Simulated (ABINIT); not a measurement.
A run of ABINIT 10.8.3 (patched build) is set up as follows.

File run.abi:

```
# Datasets: ground state, then fixed potential
ndtset 2

# Pseudopotentials
pp_dirpath "./"
pseudos "P.LDA_PW-JTH.xml, Al.LDA_PW-JTH.xml"

# Structure
acell 3.8634827889 3.8634827889 6.34144315 Angstrom
rprim
     1.0000000000     0.0000000000     0.0000000000
    -0.5000000000     0.8660254038     0.0000000000
     0.0000000000     0.0000000000     1.0000000000
ntypat 2
znucl 15 13
natom 4
typat 1 1 2 2
xred
     0.6666666667     0.3333333333     0.8749310000
     0.3333333333     0.6666666667     0.3749310000
     0.6666666667     0.3333333333     0.5000690000
     0.3333333333     0.6666666667     0.0000690000

# Plane-wave basis
ecut 20.0
pawecutdg 40.0

# Exchange and correlation
ixc 7

# Bands and occupations
occopt 3
tsmear 0.00183747

# SCF cycle
nstep 100

# Output
iomode 3
prtwf 0
prteig 0
prtebands 0
enunit 1
prtden1 1

# Dataset 1
kptopt1 1
ngkpt1 8 8 4
nshiftk1 1
shiftk1 0.0 0.0 0.0
nband1 12
tolvrs1 1.0e-9

# Dataset 2: bands along G-M-K-G-A-L-H-A
iscf2 -2
getden2 1
nband2 18
nbdbuf2 4
tolwfr2 1.0e-11
kptopt2 -7
ndivsm2 5
prteig2 1
kptbounds2
     0.0000000000     0.0000000000     0.0000000000
     0.5000000000     0.0000000000     0.0000000000
     0.3333333333     0.3333333333     0.0000000000
     0.0000000000     0.0000000000     0.0000000000
     0.0000000000     0.0000000000     0.5000000000
     0.5000000000     0.0000000000     0.5000000000
     0.3333333333     0.3333333333     0.5000000000
     0.0000000000     0.0000000000     0.5000000000
```

Potentials or basis: JTH PAW LDA v2.0.

Launch:

```bash
$ abinit run.abi > log 2>&1
```

(1) Estimate the band gap along the path.

(2) What does it give for the band gap on the k mesh?

(3) Predict the pressure.

## Answers

(1) 1.80 eV, indirect (least direct gap 2.26 eV).

(2) 1.80 eV, indirect (least direct gap 2.26 eV).

(3) -2.0 GPa.

The LDA band structure behind this (4 atoms in its input) took 62 s of wall time on one thread of Intel Xeon Platinum 8259CL (Skylake/Cascade Lake). The host was shared with other jobs.
